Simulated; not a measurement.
## Fixed-spin-moment curve of FeAgO2

We look at FeAgO2: a measured crystal structure (space group R-3m), with 4 atoms per cell. Source: COD entry 4331398; it may be a high-temperature, high-pressure or metastable form.

```
Ag O Fe
1.0
     1.51955    0.87731    6.19667
    -1.51955    0.87731    6.19667
     0.00000   -1.75463    6.19667
Ag O Fe
1 2 1
Direct
  0.00000 0.00000 0.00000
  0.11120 0.11120 0.11120
  0.88880 0.88880 0.88880
  0.50000 0.50000 0.50000
```

Site labels below count the atoms in this order, from 1.

These are results of a development build ahead of 0.2.0, DFT, r2SCAN+U, PAW, plane waves, scalar-relativistic, not measurements.

* Hubbard term (Dudarev form): U − J = 2.7 eV on Fe d, on Löwdin-orthonormalised all-electron atomic orbitals
* Plane-wave cutoff: 500 eV
* k-point mesh: 7×7×7 (Γ-centred)
* Occupations: Fermi–Dirac smearing, 0.05 eV

Site moments are integrals over atomic spheres and don't add up to the total.

A static U favours moments and orbital order; the result depends on U and need not be the measured state.

For a metal this mesh leaves errors of several meV/atom.

The total moment of the cell is held fixed (separate Fermi levels for the two spins), shared at the start among the Fe atoms with one sign; no search for lower states follows. F is the free energy per cell, and F(lowest) that of the lowest run, the runs with a free moment included. A row is the solution that its start led to, not a proven minimum at that M. The cell holds one magnetic atom, so only parallel order fits; orders in a larger cell may lie lower. The program warns that the SCF threshold is loose for stress, so pressures can be off by 0.1 GPa or more.

The run at M = 5.00 μB took 8.9 s on 2 threads of x86-64 server CPU, with other jobs on the host, peak memory 0.68 GiB.

| fixed M (μB/cell) | F − F(lowest) (meV/cell) | moments of Ag1 O2 O3 Fe4 (μB) | pressure (GPa) |
| --- | --- | --- | --- |
| 1.00 | 1805 | 0.04 0.09 0.09 0.68 | -8.7 |
| 3.00 | 947 | -0.06 -0.12 -0.12 3.00 | -2.9 |
| 5.00 | 0 | 0.03 0.29 0.29 4.02 | 1.4 |
| 7.00 | 4083 | 0.62 0.60 0.60 4.04 | 9.9 |

The lowest fixed-moment run is the one at M = 5.00 μB (0 meV). With the constraint released: “usual moment, free total moment [Fe4 4.00 μB]” ends at 5.00 μB, 0 meV; “usual moment scaled by 0.1, free total moment [Fe4 0.40 μB]” ends at 1.00 μB, 1805 meV.
